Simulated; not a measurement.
NbAs2:

```
Nb As
1.0
     4.68400   -1.69800    0.00000
     4.68400    1.69800    0.00000
    -3.83093    0.00000    6.79326
Nb As
2 4
Direct
  0.84260 0.84260 0.80350
  0.15740 0.15740 0.19650
  0.14000 0.14000 0.52800
  0.86000 0.86000 0.47200
  0.59410 0.59410 0.89160
  0.40590 0.40590 0.10840
```

Base run:

```yaml
Program: an electronic-structure code
Functional: PBE0
Potentials_or_basis: built-in PAW
Cutoff: 420 eV
Density_cutoff: 1680 eV
k_mesh: 6 × 6 × 4
Occupations: fermi-dirac, width 0.05 eV
Spin: no spin polarisation
```

Its results: band gap on the k mesh 0.45 eV, indirect (least direct gap 0.62 eV); largest force 0.184 eV/Å.

**Question.** The run is repeated on the same cell with these changes: functional from PBE0 to HSE06. What comes out?

**Answer.** Band gap on the k mesh none (metal or under the smearing width); largest force 0.163 eV/Å.

Caveats: the PAW data sets come from PBE, with cores solved anew for the run's functional, which leaves a small shift of forces and pressure.

A k mesh can miss the band edges.

Not every run made on this cell is shown here.

Wall times with 6 atoms in the input: PBE0 single point, 73 s; HSE06 band structure, 3.5 min. They ran on one NVIDIA H100 GPU, with 2 threads of AMD EPYC 7R13 (Zen 3). The times give a sense of scale, and aren't a controlled comparison. The hosts were shared with other jobs. The program was a development build.
